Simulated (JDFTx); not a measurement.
HgS under changes of volume

One of the cells (25.047 Å³/atom); the others are scaled copies at fixed shape and fractional positions:

```
CELL_PARAMETERS angstrom
0.00000 2.92585 2.92585
2.92585 0.00000 2.92585
2.92585 2.92585 0.00000
ATOMIC_POSITIONS crystal
Hg 0.00000 0.00000 0.00000
S 0.75000 0.75000 0.75000
```

Measurements of this composition are mostly on another form, of space group No. 152.

| Property | Result |
| --- | --- |
| Program | JDFTx 1.7.0 (patched build) |
| Functional | RPBE |
| Potentials or basis | PseudoDojo-SR-PBE-0.5-standard |
| Cutoff | 898 eV |
| Density cutoff | 7184 eV |
| k mesh | 8 × 8 × 8 |
| Occupations | fermi-dirac, width 0.05 eV |
| Spin | no spin polarisation |

| volume (Å³/atom) | energy over the lowest point (meV/atom) | pressure (GPa) |
| --- | --- | --- |
| 23.544 | 121.85 | 11.4 |
| 24.045 | ? | ? |
| 24.546 | 62.27 | 7.8 |
| 25.047 | 40.36 | 6.2 |
| 25.548 | 22.97 | 4.9 |
| 26.049 | 9.67 | 3.6 |
| 26.550 | 0.00 | 2.5 |

Task: What does the run at 24.045 Å³/atom give?

Result: Energy over the lowest point 89.25 meV/atom; pressure 9.5 GPa.

Worked out: A Birch-Murnaghan fit of order 3 (a polynomial in V^(-2/3)) to the other rows has no minimum within the range. It gives 89.24 meV/atom at 24.045 Å³/atom, against the run's 89.25, and -dE/dV = 9.5 GPa, against 9.5.

Energies are extrapolated to zero smearing.

Caveats: the potentials were made for another functional, which shifts forces and pressure.

Cost: 7 timed runs behind this (RPBE equation of state; inputs of 2 atoms) took 75 s to 2.4 min of wall time each (median 2.3 min), on one thread of Arm Neoverse V1. Launch command: `jdftx -c 1 -i HgS.in -o HgS.out`. The hosts were shared, so the times are rough.
